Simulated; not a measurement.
# MnHg: response to biaxial strain in the a-b plane

One table from this session's results is given with a row withheld; the runs are named, their logs left out.

Method: DFT PBE, scalar-relativistic, plane waves, PAW.

2 further runs of the same task are left out: 2 set aside as unsound or not needed.

**The structure to begin with**

Symmetry: Pm-3m, No. 221, cubic system. The conventional cell has a = 3.324 Å, b = 3.324 Å, c = 3.324 Å, α = 90.00°, β = 90.00°, γ = 90.00°. Mn (site symmetry m-3m) is surrounded by 8 Hg at 2.88 Å. Around Hg (site symmetry m-3m) lie 8 Mn at 2.88 Å.

Coordinates:

```cif
data_structure
_symmetry_space_group_name_H-M 'Pm-3m'
_symmetry_Int_Tables_number 221
_cell_length_a 3.3243
_cell_length_b 3.3243
_cell_length_c 3.3243
_cell_angle_alpha 90.000
_cell_angle_beta 90.000
_cell_angle_gamma 90.000
_cell_volume 36.74
loop_
_atom_site_label
_atom_site_type_symbol
_atom_site_symmetry_multiplicity
_atom_site_Wyckoff_symbol
_atom_site_fract_x
_atom_site_fract_y
_atom_site_fract_z
_atom_site_occupancy
Mn1 Mn 1 b 0.50000 0.50000 0.50000 1
Hg1 Hg 1 a 0.00000 0.00000 0.00000 1
```

This cell was relaxed beforehand with the same method: volume 18.37 Å³/atom, gap on the mesh none (metal), site moments up to 3.9 μB.

The first run:

input.yaml reads:

```yaml
crystal:
  lattice:
    - [3.3242570976, 0.0, 0.0]
    - [0.0, 3.3242570976, 0.0]
    - [0.0, 0.0, 3.3242570976]
  atoms:
    - { symbol: Mn, position: [0.5, 0.5, 0.5], spin: 4.3 }
    - { symbol: Hg, position: [0.0, 0.0, 0.0] }
basis:
  ecutwfc: 420
kpoints:
  mp_grid: { grid: [16, 16, 16] }
hamiltonian:
  xc: pbe
scf:
  occupations: { method: gaussian, width: 0.1 }
output:
  forces: true
  stress: true
  eigenvalues: true
  populations: true
magnetization:
  spin_polarized: true
```

On the command line:

```console
> dft run input.yaml --threads 1 --pin off --max-ram 2560MiB --backend cpu --events-out ev --progress --plain --runs-dir out
```

Among the steps run: The unstrained reference; Strain -1.5 %; The cell strained by +1.5 %; Strain -3.0 %; At +3.0 %; Strain -4.5 %; At +4.5 %.

One table of the session follows, with a row left open; its other results are not shown here.

Lengths are those of the vectors of the cell that was run; stresses in GPa:

| strain (%) | ΔE (meV/atom) | a (Å) | b (Å) | c (Å) | moment (μB/cell) |
| --- | --- | --- | --- | --- | --- |
| -4.5 | 3.0 | 3.175 | 3.175 | 3.617 | 3.88 |
| -3.0 | 2.1 | 3.225 | 3.225 | 3.515 | 3.90 |
| -1.5 | 0.9 | 3.274 | 3.274 | 3.410 | 3.92 |
| +0.0 | 0.0 | 3.324 | 3.324 | 3.324 | 3.93 |
| +1.5 | 1.4 | 3.374 | 3.374 | 3.238 | 3.93 |
| +3.0 | ? | ? | ? | ? | ? |
| +4.5 | 11.2 | 3.474 | 3.474 | 3.112 | 3.96 |

**Question.** Estimate the row for strain (%) = +3.0.

Worked estimate for «ΔE (meV/atom)». A straight line through the neighbours (1.5, 1.4) and (4.5, 11.2) gives 1.4 + (11.2 − 1.4) × (3.0 − 1.5) / (4.5 − 1.5) = 6.3; a parabola fitted to 3 rows on both sides gives 5.1.

The run gave: ΔE (meV/atom): 4.6; a (Å): 3.424; b (Å): 3.424; c (Å): 3.172; moment (μB/cell): 3.95. In «ΔE (meV/atom)» the line misses by +1.7 and the parabola by +0.5.

ΔE is over the unstrained cell. Stress in GPa, positive in compression, on the Cartesian axes of the input. 

Wall times with 2 atoms in the input: PBE single point, 18 s; PBE cell relaxation (7 runs), 75 s to 4.7 min each. They ran on one thread of Arm Neoverse V2 or Intel Xeon at 2.5 GHz (Skylake/Cascade Lake). The times give a sense of scale, and aren't a controlled comparison. The hosts were shared, and the program was a development build.
